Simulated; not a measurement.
# CaF2 with Fe replacing Ca — gradients and hyperfine constants around a point defect

Defect: Fe replacing Ca, cell charge +1, 24 atoms; a supercell of CaF2 (fluorite type, Fm-3m) built from a measured structure from the Crystallography Open Database (COD), with all atoms left at the host's positions.

```cif
data_Ca7FeF16
_symmetry_space_group_name_H-M 'Fm-3m'
_symmetry_Int_Tables_number 225
_cell_length_a 10.9240
_cell_length_b 10.9240
_cell_length_c 10.9240
_cell_angle_alpha 90.000
_cell_angle_beta 90.000
_cell_angle_gamma 90.000
loop_
_atom_site_label
_atom_site_type_symbol
_atom_site_symmetry_multiplicity
_atom_site_Wyckoff_symbol
_atom_site_fract_x
_atom_site_fract_y
_atom_site_fract_z
Fe Fe 4 a 0.0000 0.0000 0.0000
Ca2 Ca 24 d 0.2500 0.2500 0.0000
Ca8 Ca 4 b 0.5000 0.5000 0.5000
F9 F 32 f 0.1250 0.1250 0.1250
F12 F 32 f 0.6250 0.3750 0.3750
```

One atom of each set is listed; the run and its k-mesh use a cell of 24 atoms with edges of 7.72, 7.72, 7.72 Å.

Method: Kohn–Sham DFT, PBE, plane waves and PAW, scalar-relativistic, collinear spin, 420 eV cutoff, Γ-centred 3×3×3 k-points, Fermi–Dirac smearing 0.01 eV, cell charge +1. Start moments as typed (μB): 5 on each Fe, none on the rest. The program fits them to the shells of the files, so those used differ somewhat.

V_zz is the principal component of the electric field gradient with the largest magnitude, η = (V_xx − V_yy)/V_zz and C_Q = eQV_zz/h.

Moments used: Q(43Ca) = -40.80 mb. A dash for C_Q marks nuclei without such a moment.

A_iso = (2μ₀/3) g_e μB g_N μN ρ_s(0)/(2S h), the Fermi-contact part, from the all-electron spin density at the nucleus; none is given for heavy atoms that carry spin.

**Question.** List the sites by distance from the defect with their parameters.

**Answer.** The cell carries 5 unpaired electrons (S = 5/2).

| site | atoms alike | distance (Å) | V_zz (10²¹ V/m²) | η | C_Q (MHz) | m (μB) | A_iso (MHz) |
| --- | --- | --- | --- | --- | --- | --- | --- |
| Fe | 1 | 0.00 | 0.00 | – | – | 4.09 | -19.2 (57Fe) |
| F9 | 8 | 2.37 | 6.98 | 0.00 | – | 0.09 | 20.1 (19F) |
| Ca2 | 6 | 3.86 | -0.71 | 0.61 | 0.699 | 0.00 | 0.0 (43Ca) |
| F12 | 8 | 4.53 | 0.14 | 0.00 | – | 0.01 | 0.8 (19F) |
| Ca8 | 1 | 5.46 | 0.00 | – | 0 | 0.00 | 0.1 (43Ca) |

In the pure host every site is cubic and has no gradient, so all of these come from the defect and its images.

The impurity has 8 F at 2.37 Å. Its isomer shift, from the density at the nucleus and a line fitted to measured compounds (rms miss 0.11 mm/s), is 1.09 mm/s against α-Fe, with ΔE_Q = 0.00 mm/s.

The defect repeats with the cell of 24 atoms, so it feels its images. Ca2, F12 and Ca8 lie about as near to a second image as to the first, so V_zz and η there (zeros too) aren't those beside a lone defect. A uniform background compensates the cell's charge. With a gap of 0.8 eV on this mesh, small gradients can still move by 0.1 × 10²¹ V/m² or more as the k-mesh gets denser. The neighbours have not yet relaxed around the defect (largest force 1.4 eV/Å), and relaxing can change the values around it severalfold. Semilocal functionals spread defect spins too far and underestimate core polarisation. Measured constants also hold orbital terms, which on transition-metal ions can be as large as the contact part and opposite in sign.

Time and hardware: the run behind this (24 atoms in its input) took 72 s (wall time) on one thread of Arm Neoverse V1. Command: `dft run input.yaml --threads 1 --pin off --max-ram 3072MiB --backend cpu --events-out ev --progress --plain --runs-dir out`. The machine was shared with other jobs. The program was a development build.
